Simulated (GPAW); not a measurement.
# GaP (F-43m) in GPAW: a series of runs, part 2 of 2

GPAW 26.7.0. Earlier steps stand in the parts before.

**4. Equation of state, PBE**

Input file run.py:

```python
from ase.eos import EquationOfState
from ase.io import Trajectory, read
from ase.units import GPa
from gpaw import GPAW

atoms = read('GaP.cif')

traj = Trajectory('eos.traj', 'w')
volumes, energies = [], []
for x in [0.94, 0.96, 0.98, 1.0, 1.02, 1.04, 1.06]:
    a = atoms.copy()
    a.set_cell(atoms.cell * x**(1 / 3), scale_atoms=True)
    calc = GPAW(mode='lcao',
                h=0.18,
                basis='dzp',
                xc='PBE',
                kpts={'size': (8, 8, 8), 'gamma': True},
                occupations={'name': 'fermi-dirac', 'width': 0.05},
                convergence={'density': 1e-05, 'energy': 1e-05},
                maxiter=150,
                txt=f'eos-{x:.2f}.txt')
    a.calc = calc
    energies.append(a.get_potential_energy(force_consistent=True))
    volumes.append(a.get_volume())
    calc.write(f'eos-{x:.2f}.gpw')
    traj.write(a)
    print(f'{x:.2f} {volumes[-1]:10.4f} A^3 {energies[-1]:14.6f} eV', flush=True)

v0, e0, B = EquationOfState(volumes, energies, eos='birchmurnaghan').fit()
print(f'V0 = {v0:.4f} A^3, E0 = {e0:.6f} eV, B0 = {B / GPa:.2f} GPa')
```

Input file GaP.cif:

```cif
data_GaP
_cell_length_a 3.85408551
_cell_length_b 3.85408551
_cell_length_c 3.85408551
_cell_angle_alpha 60.00000000
_cell_angle_beta 60.00000000
_cell_angle_gamma 60.00000000
_space_group_name_H-M_alt 'P1'
_space_group_name_Hall 'P 1'
_space_group_IT_number 1
loop_
_space_group_symop_operation_xyz
'x,y,z'
loop_
_atom_site_label
_atom_site_type_symbol
_atom_site_symmetry_multiplicity
_atom_site_Wyckoff_symbol
_atom_site_fract_x
_atom_site_fract_y
_atom_site_fract_z
_atom_site_occupancy
Ga1 Ga 1 a 0.0000000000 0.0000000000 0.0000000000 1
P1 P 1 a 0.7500000000 0.7500000000 0.7500000000 1
```

Potentials or basis: GPAW PAW data sets (gpaw-data 1.2.1), lcao:dzp.

Launch:

```console
$ OMP_NUM_THREADS=1 python run.py
```

The log of the run:

```text
__  _  _
 | _ |_)|_||  |
 |__||  | ||/\| - 26.7.0

Input parameters:
  mode=LCAO(),
  basis={'default': 'dzp'},
  convergence={'density': 1e-05, 'energy': 1e-05},
  h=0.18,
  kpts=MonkhorstPack(size=(8, 8, 8), gamma=True),
  maxiter=150,
  occupations=Occupations(name='fermi-dirac', width=0.05),
  xc=XC(name='PBE')

                       P

       Ga

Atoms  # Å, Bohr magnetons
|   | symbol |        x |        y |        z |    initial magnetic moments |
|---|--------|----------|----------|----------|-----------------------------|
| 0 |     Ga | 0.000000 | 0.000000 | 0.000000 | ( 0.0000,  0.0000,  0.0000) |
| 1 |      P | 5.663113 | 3.269600 | 2.311956 | ( 0.0000,  0.0000,  0.0000) |

Unit cell  # Å
| periodic |        x |        y |        z |  lengths |    angles |
|----------|----------|----------|----------|----------|-----------|
|      yes | 3.775409 | 0.000000 | 0.000000 | 3.775409 | 60.000000 |
|      yes | 1.887704 | 3.269600 | 0.000000 | 3.775409 | 60.000000 |
|      yes | 1.887704 | 1.089867 | 3.082608 | 3.775409 | 60.000000 |

Number of symmetries: 24
Symmetry operations  # r_c * U_cc + t_c -> r_c
|    | kind |            matrix            |
|----|------|------------------------------|
|  0 |  E   |  1, 0, 0,  0, 1, 0,  0, 0, 1 |
|  1 |  σ   |  1, 0, 0,  0, 0, 1,  0, 1, 0 |
|  2 |  σ   |  1, 0,-1,  0, 1,-1,  0, 0,-1 |
|  3 |  C3  |  1, 0,-1,  0, 0,-1,  0, 1,-1 |
|  4 |  C3  |  1,-1, 0,  0,-1, 1,  0,-1, 0 |
|  5 |  σ   |  1,-1, 0,  0,-1, 0,  0,-1, 1 |
|  6 |  σ   |  0, 1, 0,  1, 0, 0,  0, 0, 1 |
|  7 |  C3  |  0, 1, 0,  0, 0, 1,  1, 0, 0 |
|  8 |  C2  |  0, 1,-1,  1, 0,-1,  0, 0,-1 |
|  9 |  S4  |  0, 1,-1,  0, 0,-1,  1, 0,-1 |
| 10 |  C3  |  0, 0, 1,  1, 0, 0,  0, 1, 0 |
| 11 |  σ   |  0, 0, 1,  0, 1, 0,  1, 0, 0 |
| 12 |  S4  |  0, 0,-1,  1, 0,-1,  0, 1,-1 |
| 13 |  C3  |  0, 0,-1,  0, 1,-1,  1, 0,-1 |
| 14 |  S4  |  0,-1, 1,  1,-1, 0,  0,-1, 0 |
| 15 |  C2  |  0,-1, 1,  0,-1, 0,  1,-1, 0 |
| 16 |  C3  |  0,-1, 0,  1,-1, 0,  0,-1, 1 |
| 17 |  S4  |  0,-1, 0,  0,-1, 1,  1,-1, 0 |
| 18 |  S4  | -1, 1, 0, -1, 0, 1, -1, 0, 0 |
| 19 |  C3  | -1, 1, 0, -1, 0, 0, -1, 0, 1 |
| 20 |  C3  | -1, 0, 1, -1, 1, 0, -1, 0, 0 |
| 21 |  S4  | -1, 0, 1, -1, 0, 0, -1, 1, 0 |
| 22 |  σ   | -1, 0, 0, -1, 1, 0, -1, 0, 1 |
| 23 |  C2  | -1, 0, 0, -1, 0, 1, -1, 1, 0 |

BZ-sampling:
  Number of BZ points: 512
  Number of IBZ points: 29

  Monkhorst-Pack size: [8, 8, 8]
  Monkhorst-Pack shift: [0.0625, 0.0625, 0.0625]

K-points  # in reciprocal-cell coordinates
|     |                                coordinates |     weight |
|-----|--------------------------------------------|------------|
|   0 | (  0.00000000,   0.00000000,   0.00000000) | 0.00195312 |
|   1 | (  0.12500000,   0.12500000,   0.00000000) | 0.01171875 |
|   2 | (  0.12500000,   0.12500000,   0.12500000) | 0.01562500 |
|   3 | (  0.25000000,   0.12500000,   0.12500000) | 0.02343750 |
|   4 | (  0.25000000,   0.25000000,   0.00000000) | 0.01171875 |
|   5 | (  0.25000000,   0.25000000,   0.12500000) | 0.04687500 |
|   6 | (  0.25000000,   0.25000000,   0.25000000) | 0.01562500 |
|   7 | (  0.37500000,   0.25000000,  -0.37500000) | 0.04687500 |
|   8 | (  0.37500000,   0.25000000,   0.12500000) | 0.04687500 |
|   9 | (  0.37500000,   0.25000000,   0.25000000) | 0.04687500 |
| ... |                                            |            |
|  28 | (  0.50000000,   0.50000000,   0.50000000) | 0.00781250 |

basis functions: 26
Spin-components: 1 (collinear spins)
Bands:           8
Projectors:      10
Spin-degeneracy: 2
Datatype:        <class 'complex'>

Parallelization:
  kpt:    1
  domain: 1
  band:   1

Density:
  Valence electrons: 8.0
  Components: 1
  Grid points: [16 16 16]
  Charge: 0.0  # |e|

Potential:
  Grid points: [16 16 16]

species:
  Ga:
    name:    Gallium
    Z:       31.0
    valence: 3
    core:    28
    charge:  0.0  # [|e|]
    compensation charges:
      type: gauss
      rc: 0.37  # [Å]
      lmax: 2
    cutoffs:
      filter: 2.06  # [Å]
      core: 4.17  # [Å]
    projectors
    | kind |    occ | energy [eV] | rcut [Å] |
    |------|--------|-------------|----------|
[... 140 lines left out ...]
|   3 | (  0.25000000,   0.12500000,   0.12500000) | 0.02343750 |
|   4 | (  0.25000000,   0.25000000,   0.00000000) | 0.01171875 |
|   5 | (  0.25000000,   0.25000000,   0.12500000) | 0.04687500 |
|   6 | (  0.25000000,   0.25000000,   0.25000000) | 0.01562500 |
|   7 | (  0.37500000,   0.25000000,  -0.37500000) | 0.04687500 |
|   8 | (  0.37500000,   0.25000000,   0.12500000) | 0.04687500 |
|   9 | (  0.37500000,   0.25000000,   0.25000000) | 0.04687500 |
| ... |                                            |            |
|  28 | (  0.50000000,   0.50000000,   0.50000000) | 0.00781250 |

basis functions: 26
Spin-components: 1 (collinear spins)
Bands:           8
Projectors:      10
Spin-degeneracy: 2
Datatype:        <class 'complex'>

Parallelization:
  kpt:    1
  domain: 1
  band:   1

Density:
  Valence electrons: 8.0
  Components: 1
  Grid points: [16 16 16]
  Charge: 0.0  # |e|

Potential:
  Grid points: [16 16 16]

species:
  Ga:
    name:    Gallium
    Z:       31.0
    valence: 3
    core:    28
    charge:  0.0  # [|e|]
    compensation charges:
      type: gauss
      rc: 0.37  # [Å]
      lmax: 2
    cutoffs:
      filter: 2.06  # [Å]
      core: 4.17  # [Å]
    projectors
    | kind |    occ | energy [eV] | rcut [Å] |
    |------|--------|-------------|----------|
    |   4s |  2.000 |      -8.945 |    1.164 |
    |   4p |  1.000 |      -2.580 |    1.164 |
    |    s |        |      18.266 |    1.164 |
    |    p |        |      24.631 |    1.164 |
    |    d |        |       0.000 |    1.164 |

    LCAO basis set for Ga:
      Name: dzp
      File: <dir>
      Number of radial functions: 5
      Number of spherical harmonics: 13
        l=0, rc=7.2656 Bohr: 4s-sz confined orbital
        l=1, rc=10.3438 Bohr: 4p-sz confined orbital
        l=0, rc=4.1406 Bohr: 4s-dz split-valence wave
        l=1, rc=6.0938 Bohr: 4p-dz split-valence wave
        l=2, rc=10.3438 Bohr: d-type Gaussian polarization
      Number of RI-basis functions 0

  P:
    name:    Phosphorus
    Z:       15.0
    valence: 5
    core:    10
    charge:  0.0  # [|e|]
    compensation charges:
      type: gauss
      rc: 0.30  # [Å]
      lmax: 2
    cutoffs:
      filter: 1.69  # [Å]
      core: 1.81  # [Å]
    projectors
    | kind |    occ | energy [eV] | rcut [Å] |
    |------|--------|-------------|----------|
    |   3s |  2.000 |     -13.968 |    0.953 |
    |   3p |  3.000 |      -5.506 |    0.953 |
    |    s |        |      13.244 |    0.953 |
    |    p |        |      21.705 |    0.953 |
    |    d |        |       0.000 |    0.953 |

    LCAO basis set for P:
      Name: dzp
      File: <dir>
      Number of radial functions: 5
      Number of spherical harmonics: 13
        l=0, rc=6.0938 Bohr: 3s-sz confined orbital
        l=1, rc=7.7031 Bohr: 3p-sz confined orbital
        l=0, rc=3.4375 Bohr: 3s-dz split-valence wave
        l=1, rc=4.4688 Bohr: 3p-dz split-valence wave
        l=2, rc=7.7031 Bohr: d-type Gaussian polarization
      Number of RI-basis functions 0

Reference energy: -62187.585188  # eV

eigensolver:
  <gpaw.new.lcao.eigensolver.LCAOEigensolver object>
density mixing:
  MSR1-Mixer
  Pratt-step length: 0.05
  Maximum mixing coefficient: 0.75
  Old densities: 10
  SVD Regularization: 0.005
  Good broyden scale: 1.0
  Trust region scale: 1.0
  Backstep threshold: 4.0
  History deletion threshold: 6.0
  Fourier metric: weight=20.0, sigma=0.015

occupation numbers:
  Fermi-Dirac:
    width: 0.0500  # eV

FastPoissonSolver using
    Stencil: 12*3+1=37 point O(h^6) finite-difference Laplacian
    FFT axes: [np.int64(0), np.int64(1), np.int64(2)]
    FST axes: []

xc functional:
  name: PBE with 2 nearest neighbor stencil
interpolation: tri-quintic # 5. degree polynomial

convergence criteria:
- Maximum integral of absolute [dens]ity change: 1e-05 electrons / valence electron
- Maximum [total energy] change in last 3 cyles: 1e-05 eV / valence electron
- Maximum integral of absolute [eigenst]ate change: 4e-08 eV^2 / valence electron
maximum number of iterations: 150

SCF iterations
|iter     | |      energy | eigst |  dens |
|---------|-|-------------|-------|-------|
|iter:   1| |   -8.688809 |      c|       |
|iter:   2| |   -8.670116 |      c| -0.94 |
|iter:   3| |   -8.602011 |      c| -0.97 |
|iter:   4| |   -8.603519 |      c| -1.60 |
|iter:   5| |   -8.603667 |      c| -2.13 |
|iter:   6| |   -8.603667 |      c| -3.33 |
|iter:   7| |   -8.603667c|      c| -4.08 |
|iter:   8| |   -8.603667c|      c| -4.67 |
|iter:   9| |   -8.603667c|      c| -6.62c|

Converged in 9 steps
Energy contributions relative to reference atoms: (reference = -62187.585188)

Energy contributions:
  Kinetic:          40.779540
  Coulomb:         -35.619630
  Zero:              0.072856
  External:          0.000000
  Xc:              -13.836433
  Entropy:          -0.000000
  Spinorbit:         0.000000
  ----------------------------
  Free energy:      -8.603667
  Extrapolated:     -8.603667

dipole moment: (-14.679960, -8.475479, -5.993069)  # |e|*Ang

Fermi level: 6.451
Eigenvalues  # (at kpt = [0.000, 0.000, 0.000])
| band index |      eig [eV] | occ [0-2] |
|------------|---------------|-----------|
|          0 |        -7.323 |     2.000 |
|          1 |         5.674 |     2.000 |
|          2 |         5.674 |     2.000 |
|          3 |         5.674 |     2.000 |
|          4 |         8.106 |     0.000 |
|          5 |         9.771 |     0.000 |
|          6 |         9.772 |     0.000 |
|          7 |         9.772 |     0.000 |

Gap: 1.586 eV
Transition (v -> c):
  (s=0, k=0, n=3, [0.00, 0.00, 0.00]) -> (s=0, k=24, n=4, [0.50, 0.50, 0.00])
Direct/indirect transitions are different
Direct gap: 2.432 eV
Transition at: (s=0, k=0, n=3, [0.00, 0.00, 0.00])
# Writing to eos-0.94.gpw (mode='')
```

What came out:

```yaml
Equilibrium_volume: "21.58 Å³/atom (rough: see the caveat)"
Bulk_modulus: 77 GPa (rough)
```

Energy against volume, from the lowest point:
```tsv
volume (Å³/atom)	energy (meV/atom)
19.026	93.66
19.431	63.30
19.836	39.90
20.240	22.52
20.645	10.34
21.050	2.99
21.455	0.00
```

Caveat: the data sets keep Ga 3d, Li 1s and Be 1s frozen, and some such compounds lay over 1.5 % in volume off other programs; the minimum lies near or beyond the end of the volumes run; the basis of atomic orbitals isn't converged, which shifts pressures, moduli and gaps.

**5. Equation of state, TPSS+D3(BJ)**

Input file run.py:

```python
from ase.calculators.mixing import SumCalculator
from ase.eos import EquationOfState
from ase.io import Trajectory, read
from ase.units import GPa
from dftd3.ase import DFTD3
from gpaw import GPAW, PW

atoms = read('GaP.xyz')

traj = Trajectory('eos.traj', 'w')
volumes, energies = [], []
for x in [0.94, 0.96, 0.98, 1.0, 1.02, 1.04, 1.06]:
    a = atoms.copy()
    a.set_cell(atoms.cell * x**(1 / 3), scale_atoms=True)
    calc = GPAW(mode=PW(600),
                xc='MGGA_X_TPSS+MGGA_C_TPSS',
                kpts={'size': (8, 8, 8), 'gamma': True},
                occupations={'name': 'fermi-dirac', 'width': 0.05},
                nbands=11,
                convergence={'density': 1e-05, 'energy': 1e-05},
                eigensolver='davidson',
                maxiter=150,
                txt=f'eos-{x:.2f}.txt')
    a.calc = SumCalculator([calc, DFTD3(method='tpss', damping='d3bj')])
    energies.append(a.get_potential_energy())
    volumes.append(a.get_volume())
    p = -a.get_stress()[:3].mean() / GPa
    calc.write(f'eos-{x:.2f}.gpw')
    traj.write(a)
    print(f'{x:.2f} {volumes[-1]:10.4f} A^3 {energies[-1]:14.6f} eV {p:9.3f} GPa', flush=True)

v0, e0, B = EquationOfState(volumes, energies, eos='birchmurnaghan').fit()
print(f'V0 = {v0:.4f} A^3, E0 = {e0:.6f} eV, B0 = {B / GPa:.2f} GPa')
```

Input file GaP.xyz:

```xyz
2
Lattice="0.0000000000 2.7252500000 2.7252500000 2.7252500000 0.0000000000 2.7252500000 2.7252500000 2.7252500000 0.0000000000" Properties=species:S:1:pos:R:3 pbc="T T T"
Ga     0.0000000000      0.0000000000      0.0000000000
P      4.0878750000      4.0878750000      4.0878750000
```

Potentials or basis: GPAW PAW data sets (gpaw-data 1.2.1), pw.

Launch:

```console
$ OMP_NUM_THREADS=1 python run.py
```

Results (log left out):

| Item | Value |
| --- | --- |
| Equilibrium volume | 20.28 Å³/atom (rough: see the caveat) |
| Bulk modulus | 91 GPa (rough) |

Energy against volume, from the lowest point:
```tsv
volume (Å³/atom)	energy (meV/atom)
19.026	24.76
19.431	10.91
19.836	2.86
20.240	0.00
20.645	1.81
21.050	7.77
21.455	17.46
```

Caveat: the data sets keep Ga 3d, Li 1s and Be 1s frozen, and some such compounds lay over 1.5 % in volume off other programs; the PAW data sets were made with another functional, which shifts forces and pressure a little.

**6. Equation of state, LDA**

Input file run.py:

```python
from ase.eos import EquationOfState
from ase.io import Trajectory, read
from ase.units import GPa
from gpaw import GPAW, PW

atoms = read('GaP.cif')

traj = Trajectory('eos.traj', 'w')
volumes, energies = [], []
for x in [0.94, 0.96, 0.98, 1.0, 1.02, 1.04, 1.06]:
    a = atoms.copy()
    a.set_cell(atoms.cell * x**(1 / 3), scale_atoms=True)
    calc = GPAW(mode=PW(800),
                xc='LDA',
                kpts={'size': (8, 8, 8), 'gamma': True},
                occupations={'name': 'fermi-dirac', 'width': 0.05},
                setups='hgh',
                nbands=-7,
                convergence={'density': 1e-05, 'energy': 1e-05},
                maxiter=150,
                txt=f'eos-{x:.2f}.txt')
    a.calc = calc
    energies.append(a.get_potential_energy(force_consistent=True))
    volumes.append(a.get_volume())
    p = -a.get_stress()[:3].mean() / GPa
    calc.write(f'eos-{x:.2f}.gpw')
    traj.write(a)
    print(f'{x:.2f} {volumes[-1]:10.4f} A^3 {energies[-1]:14.6f} eV {p:9.3f} GPa', flush=True)

v0, e0, B = EquationOfState(volumes, energies, eos='birchmurnaghan').fit()
print(f'V0 = {v0:.4f} A^3, E0 = {e0:.6f} eV, B0 = {B / GPa:.2f} GPa')
```

GaP.cif is that of step 4.

Potentials or basis: HGH pseudopotentials, pw.

Launch:

```console
$ OMP_NUM_THREADS=1 python run.py
```

The log of the run:

```text
__  _  _
 | _ |_)|_||  |
 |__||  | ||/\| - 26.7.0

Input parameters:
  mode=PW(ecut=800.0),
  convergence={'density': 1e-05, 'energy': 1e-05},
  kpts=MonkhorstPack(size=(8, 8, 8), gamma=True),
  maxiter=150,
  nbands=-7,
  occupations=Occupations(name='fermi-dirac', width=0.05),
  setups={'default': 'hgh'},
  xc=XC(name='LDA')

Diagonalizing LCAO Hamiltonian
Converting LCAO to pw mode

                       P

       Ga

Atoms  # Å, Bohr magnetons
|   | symbol |        x |        y |        z |    initial magnetic moments |
|---|--------|----------|----------|----------|-----------------------------|
| 0 |     Ga | 0.000000 | 0.000000 | 0.000000 | ( 0.0000,  0.0000,  0.0000) |
| 1 |      P | 5.663113 | 3.269600 | 2.311956 | ( 0.0000,  0.0000,  0.0000) |

Unit cell  # Å
| periodic |        x |        y |        z |  lengths |    angles |
|----------|----------|----------|----------|----------|-----------|
|      yes | 3.775409 | 0.000000 | 0.000000 | 3.775409 | 60.000000 |
[... 166 lines left out ...]

Converged in 9 steps
Energy contributions relative to reference atoms: (reference = 0.000000)

Energy contributions:
  Kinetic:         137.847200
  Coulomb:        -301.282608
  Zero:            -11.079507
  External:          0.000000
  Xc:              -68.335226
  Entropy:          -0.000000
  Spinorbit:         0.000000
  ----------------------------
  Free energy:    -242.850140
  Extrapolated:   -242.850140

dipole moment: (-6.960679, -4.018750, -2.841685)  # |e|*Ang

Fermi level: 5.013
Eigenvalues  # (at kpt = [0.000, 0.000, 0.000])
| band index |      eig [eV] | occ [0-2] |
|------------|---------------|-----------|
|          0 |        -8.570 |     2.000 |
|          1 |         4.291 |     2.000 |
|          2 |         4.291 |     2.000 |
|          3 |         4.291 |     2.000 |
|          4 |         6.640 |     0.000 |
|          5 |         8.220 |     0.000 |
|          6 |         8.220 |     0.000 |
|          7 |         8.220 |     0.000 |
|          8 |        13.280 |     0.000 |
|          9 |        14.145 |     0.000 |
|         10 |        14.146 |     0.000 |

Gap: 1.473 eV
Transition (v -> c):
  (s=0, k=0, n=3, [0.00, 0.00, 0.00]) -> (s=0, k=24, n=4, [0.50, 0.50, 0.00])
Direct/indirect transitions are different
Direct gap: 2.349 eV
Transition at: (s=0, k=0, n=3, [0.00, 0.00, 0.00])

Stress tensor  # eV/Ang^3
|         x |         y |         z |
|-----------|-----------|-----------|
|  0.006623 |  0.000000 | -0.000000 |
|  0.000000 |  0.006623 | -0.000000 |
| -0.000000 | -0.000000 |  0.006623 |

# Writing to eos-0.94.gpw (mode='')
```

Results:

```yaml
Equilibrium_volume: "18.82 Å³/atom (rough: see the caveat)"
Bulk_modulus: 93 GPa (rough)
```

Energy against volume, from the lowest point:
| volume (Å³/atom) | energy (meV/atom) |
| --- | --- |
| 19.026 | 0.00 |
| 19.431 | 4.83 |
| 19.836 | 13.90 |
| 20.240 | 26.74 |
| 20.645 | 42.93 |
| 21.050 | 62.09 |
| 21.455 | 83.89 |

Caveat: the minimum lies near or beyond the end of the volumes run; HGH potentials are hard and often keep d shells in the core, so these values are rough.

**7. Overview**

| level | potentials or basis | cutoff (eV) | eigensolver | grid spacing | V0 of scaled cells (Å³/atom) | B0 (GPa) |
| --- | --- | --- | --- | --- | --- | --- |
| C09-vdW | GPAW PAW data sets (gpaw-data 1.2.1), pw | 600 | - | - | 20.80 | 86 |
| PBEint | PAW data sets generated in the run's folder for this functional, pw | 600 | - | - | 20.83 | 85 |
| PBE | GPAW PAW data sets (gpaw-data 1.2.1), lcao:dzp | - | - | 0.18 Å | - | - |
| TPSS+D3(BJ) | GPAW PAW data sets (gpaw-data 1.2.1), pw | 600 | davidson | - | - | - |

Alike in all rows: task equation of state; no spin polarisation; cell as given; k mesh 8 × 8 × 8; smearing fermi-dirac 0.05 eV.

Caveats: the data sets keep Ga 3d, Li 1s and Be 1s frozen, and some such compounds lay over 1.5 % in volume off other programs; the PAW data sets were made with another functional, which shifts forces and pressure a little (some runs); the minimum lies near or beyond the end of the volumes run (some runs); the basis of atomic orbitals isn't converged, which shifts pressures, moduli and gaps (some runs).

Absolute energies hang on the potentials; compare differences alone.

**8. How close it comes**

Step 2. Measured bulk modulus of GaP: 87.5 GPa (“Phosphorous dimerization in GaP at high pressure”, 2017, arxiv:1709.06667). This calculation gives 86 GPa (-1.3 %). The fit is for a static lattice scaled at fixed shape and fixed fractional positions.

Step 3. A measured bulk modulus of GaP is 87.5 GPa (“Phosphorous dimerization in GaP at high pressure”, 2017, arxiv:1709.06667); the calculated 85 GPa misses it by -3.4 %. The fit is for a static lattice scaled at fixed shape and fixed fractional positions.
